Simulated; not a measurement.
# In2Se3: the cost of one run

Program: an electronic-structure code. Level of theory: DFT r2SCAN, scalar-relativistic, plane waves, PAW. These are calculated values, not measurements.

1 further run of the same task is left out (it didn't finish).

### Step 1. The system as given

Symmetry: P-1, No. 2, triclinic system. The conventional cell has a = 3.975 Å, b = 3.976 Å, c = 9.864 Å, α = 89.81°, β = 89.90°, γ = 60.03°. Around In (site symmetry 1) lie 6 Se at 2.65 to 2.96 Å. Around Se (site symmetry -1) lie 6 In at 2.96 Å. Se (site symmetry 1) has 3 In at 2.65 Å as nearest neighbours.

Cell or atoms stand a little off a more symmetric structure (P-3m1 at a tolerance of 0.3 Å), so results at this geometry aren't those of that ideal crystal.

As a file:

```
In Se
1.0
     3.97541    0.00000    0.00000
     1.98610    3.44403    0.00000
     0.01644    0.02833    9.86408
In Se
2 3
Direct
  0.33315 0.33417 0.81037
  0.66685 0.66583 0.18963
  0.00000 0.00000 0.00000
  0.33344 0.33118 0.32365
  0.66656 0.66882 0.67635
```

(A quick probe on a coarse mesh, which set the mesh and smearing, is not shown.)

### Step 3. The relaxation

The input, input.yaml:

```yaml
crystal:
  lattice:
    - [3.9754087609, 0.0, 0.0]
    - [1.986098734, 3.4440312671, 0.0]
    - [0.0164400351, 0.028333768, 9.864078364]
  atoms:
    - { symbol: In, position: [0.33315194, 0.33416877, 0.8103707] }
    - { symbol: In, position: [0.66684806, 0.66583123, 0.1896293] }
    - { symbol: Se, position: [0.0, 0.0, 0.0] }
    - { symbol: Se, position: [0.3334388, 0.33118431, 0.32365472] }
    - { symbol: Se, position: [0.6665612, 0.66881569, 0.67634528] }
basis:
  ecutwfc: 500
kpoints:
  mp_grid: { grid: [10, 10, 4] }
hamiltonian:
  xc: r2scan
scf:
  occupations: { method: gaussian, width: 0.02 }
output:
  forces: true
  stress: true
  eigenvalues: true
relax:
  adjacent_minimum: "off"
  f_tol: 0.01
  max_steps: 80
  cell: { stress_tol: 0.05 }
```

Started as:

```sh
$ dft run input.yaml --threads 1 --pin off --max-ram 3072MiB --backend cpu --events-out ev --progress --plain --runs-dir out
```

What time and memory should one allow on 1 thread of Arm Neoverse V2, shared host?

About 13 min, with a peak of 1.4 GiB.
